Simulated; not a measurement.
A 4-atom cell of SrGaSnH (P3m1) from a materials database was relaxed with 3 functionals, cell and atoms free, the symmetry of the start kept (meshes: PBE 6×6×4, r2SCAN 6×6×4, PBEsol 6×6×4). No spin polarisation and no zero-point or thermal motion.

The PBEsol result:
```cif
data_structure
_symmetry_space_group_name_H-M 'P 1'
_symmetry_Int_Tables_number 1
_cell_length_a 4.4271
_cell_length_b 4.4271
_cell_length_c 5.0022
_cell_angle_alpha 90.000
_cell_angle_beta 90.000
_cell_angle_gamma 120.000
_cell_volume 84.90
loop_
_atom_site_label
_atom_site_type_symbol
_atom_site_fract_x
_atom_site_fract_y
_atom_site_fract_z
_atom_site_occupancy
Sr1 Sr 0.00000 0.00000 0.99818 1
Ga1 Ga 0.66667 0.33333 0.59789 1
Sn1 Sn 0.33333 0.66667 0.44945 1
H1 H 0.66667 0.33333 0.94378 1
```

The symmetry is P3m1 (No. 156, trigonal); conventional cell a = 4.427 Å, c = 5.002 Å, 21.23 Å³ an atom. Around Sr lie 3 H at 2.57 Å; around Ga lie 1 H at 1.73 Å and 3 Sn at 2.66 Å; around Sn lie 3 Ga at 2.66 Å; around H lie 1 Ga at 1.73 Å and 3 Sr at 2.57 Å.

Q: Order the functionals by the relaxed volume, smallest first.
A. r2SCAN
B. PBEsol
C. PBE

A: B (21.23 Å³/atom), A (22.07 Å³/atom), C (22.51 Å³/atom).

Q: What lattice does r2SCAN give?

A: a = 4.449 Å, c = 5.150 Å; the volume differs by +4.0 % from PBEsol's. Sr has 3 H at 2.59 Å; Ga has 1 H at 1.71 Å and 3 Sn at 2.67 Å; Sn has 3 Ga at 2.67 Å (further sites aren't listed).

Q: What lattice does PBE give?

A: a = 4.489 Å, c = 5.160 Å; the volume differs by +6.1 % from PBEsol's. Around Sr lie 3 H at 2.61 Å; around Ga lie 1 H at 1.74 Å and 3 Sn at 2.70 Å; around Sn lie 3 Ga at 2.70 Å (further sites aren't listed).

Wall-clock times with 4 atoms in the input: PBE band structure, 9.5 s; PBE relaxation, 20 s; PBEsol relaxation, 22 s; r2SCAN relaxation, 49 s. They ran on 2 threads of Arm Neoverse V1. Launch command: `dft run input.yaml --threads 2 --pin off --max-ram 2211MiB --backend cpu --events-out ev --progress --plain --runs-dir out`. This isn't a like-for-like benchmark. The hosts were shared, so the times are rough. The program was a development build.
